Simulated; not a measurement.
AlAu:

```
Au Al
1.0
     3.22394    0.00000    0.00000
     0.00000    3.22394    0.00000
     0.00000    0.00000    3.22394
Au Al
1 1
Direct
  0.50000 0.50000 0.50000
  0.00000 0.00000 0.00000
```

The cell comes from a database or a generator and needn't be the stable form of this composition.

Base run:

| Quantity | Value |
| --- | --- |
| Program | unnamed code |
| Functional | PBEsol |
| Potentials or basis | all-electron PAW datasets made for the crystal |
| Cutoff | 260 eV |
| Density cutoff | 1040 eV |
| k mesh | 8 × 8 × 8 |
| Occupations | fermi-dirac, width 0.05 eV |
| Spin | no spin polarisation |

Its results: pressure -5.1 GPa.

Question: After a change of settings the same cell gave: pressure 10.1 GPa. Which change was it?
A. potentials or basis from all-electron PAW datasets made for the crystal to all-electron LAPW, scalar-relativistic; cutoff from 260 eV to 207 eV; density cutoff from 1040 eV to 828 eV; k mesh from 8 × 8 × 8 to 6 × 6 × 6
B. potentials or basis from all-electron PAW datasets made for the crystal to all-electron LAPW, non-relativistic; cutoff from 260 eV to 207 eV; density cutoff from 1040 eV to 829 eV
C. functional from PBEsol to r2SCAN; potentials or basis from all-electron PAW datasets made for the crystal to all-electron LAPW, scalar-relativistic; cutoff from 260 eV to 207 eV; density cutoff from 1040 eV to 828 eV
D. functional from PBEsol to LDA; potentials or basis from all-electron PAW datasets made for the crystal to all-electron LAPW, scalar-relativistic; cutoff from 260 eV to 207 eV; density cutoff from 1040 eV to 829 eV

Answer: B.

Caveats: relativity is left out, which matters for the heavier elements (some runs).

Not every run made on this cell is shown here.

Wall times with 2 atoms in the input: PBEsol band structure (4 runs), 6.3 to 9.2 s each; LDA band structure, 9.7 s; PBEsol single point, 10 s; r2SCAN band structure, 13 s. They ran on one thread of Arm Neoverse V1 or Intel Xeon Platinum 8488C (Sapphire Rapids). Launch command: `dft run input.yaml --threads 1 --pin off --max-ram 3072MiB --backend cpu --events-out ev --progress --plain --runs-dir out`. Each time covers all that its run computed. The hosts were shared with other jobs. The program was a development build.
